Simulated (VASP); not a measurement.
Write the native input for VASP 6.6.1 that does the following.

| Quantity | Value |
| --- | --- |
| Task | optical spectrum |
| Functional | PBEsol |
| Potentials or basis | VASP PAW PBE potentials, release 64 (Zn, O) |
| Cutoff | 520 eV |
| k mesh | 10 × 10 × 10 |
| Occupations | gaussian, width 0.02 eV |
| Spin | no spin polarisation |
| Further INCAR settings | ALGO = Normal; EDIFF = 1e-07; NBANDS = 41 |

The structure of ZnO lies in POSCAR:

```
ZnO
1.0
   -0.0779554800      2.1600576500      2.1802640100
    2.1597757900     -0.1103616900      2.2126702200
    2.1237086700      2.1563967300     -0.0742945600
Zn O
1 1
Direct
    0.9845877400      0.0168589400      0.9781076000
    0.5154122600      0.4831410600      0.5218924000
```

The cell comes from a database or a generator and needn't be the stable form of this composition.

The cell isn't the ideal one: all atoms moved at random, sigma 0.1 Å a component, cell strained at random, sigma 0.03.

These files were run (other wordings do the same):

INCAR

```
SYSTEM = ZnO
ALGO = Normal
CSHIFT = 0.1
EDIFF = 1E-7
ENCUT = 520
GGA = PS
ISIF = 2
ISMEAR = 0
LASPH = .True.
LCHARG = .False.
LOPTICS = .True.
LREAL = .False.
LWAVE = .False.
NBANDS = 41
NEDOS = 2000
NELM = 80
PREC = Accurate
SIGMA = 0.02
```

KPOINTS

```
k-points
0
Gamma
  10 10 10
  0 0 0
```

Potentials or basis: VASP PAW PBE potentials, release 64 (Zn, O).

Run with:

```console
$ cat potpaw_PBE.64/Zn/POTCAR potpaw_PBE.64/O/POTCAR > POTCAR
$ mpirun -np 1 vasp_std > vasp.out
```

It gave:

```yaml
Pressure: -13.1 GPa
Largest_force: 0.213 eV/Å
Band_gap_on_the_k_mesh: 0.33 eV, indirect (least direct gap 1.06 eV)
```

Caveat: spectra need much finer meshes, so this one isn't converged; independent-particle spectra lack excitons; the PAW data sets were made with another functional, which shifts forces and pressure a little.

Run time: 12 min on 1 thread of AMD EPYC 7R43 64-Core Processor (Zen 3) (shared host), peak memory 0.61 GiB.
